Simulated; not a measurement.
# One geometry of Co3W, one setting changed: functional

Method: plane-wave DFT with PAW. The atoms stay where they are, in a cell that isn't relaxed at these levels; pressure is positive in compression. Site moments are spin moments in atom-centred spheres that scale with the neighbour distance. Spin–orbit coupling is left out, which matters for the gaps of heavy elements.

```
CELL_PARAMETERS angstrom
5.12000 0.00000 0.00000
-2.56000 4.43405 0.00000
0.00000 0.00000 4.12000
ATOMIC_POSITIONS crystal
Co 0.83300 0.66600 0.25000
Co 0.16700 0.83300 0.75000
Co 0.33400 0.16700 0.25000
Co 0.16700 0.33400 0.75000
Co 0.83300 0.16700 0.25000
Co 0.66600 0.83300 0.75000
W 0.33333 0.66667 0.25000
W 0.66667 0.33333 0.75000
```

```
occupation rule                                 : Gaussian smearing, 0.1 eV
list of starting moments (μB, in atom order)    : 0.44 0.44 0.44 0.44 0.44 0.44 -0.15 -0.15
check for lower electronic states after the SCF : on
```

| functional | mesh | cutoff (eV) | gap on mesh (eV) | P (GPa) | largest force (eV/Å) | site moments (μB) |
| --- | --- | --- | --- | --- | --- | --- |
| PBE | 12×12×10 | 420 | metal | -1.7 | 0.767 | Co +0.40 (×6), W -0.14 (×2) |
| PBEsol | 12×12×10 | 420 | metal | -12.0 | 0.719 | Co +0.39 (×6), W -0.13 (×2) |

(1) What do the runs give for LDA, r2SCAN?

Results:

(1) They give:

```csv
functional,mesh,cutoff (eV),gap on mesh (eV),P (GPa),largest force (eV/Å),site moments (μB)
LDA,12×12×10,420,metal,-19.5,0.675,"Co +0.33 (×6), W -0.10 (×2)"
r2SCAN,12×12×10,500,metal,-6.6,0.579,"Co +0.82 (×6), W -0.26 (×2)"
```

Wall times with 8 atoms in the input: PBEsol single point, 3 min; LDA single point, 3.2 min; PBE single point, 4.2 min; r2SCAN single point, 7.6 min. They ran on 2 threads of AMD EPYC (Zen 3) or Intel Xeon at 2.5 GHz (Skylake/Cascade Lake). Launch command: `dft run input.yaml --threads 2 --pin off --max-ram 5120MiB --backend cpu --events-out ev --progress --plain --runs-dir out`. This isn't a like-for-like benchmark. The hosts were shared with other jobs. The program was a development build.
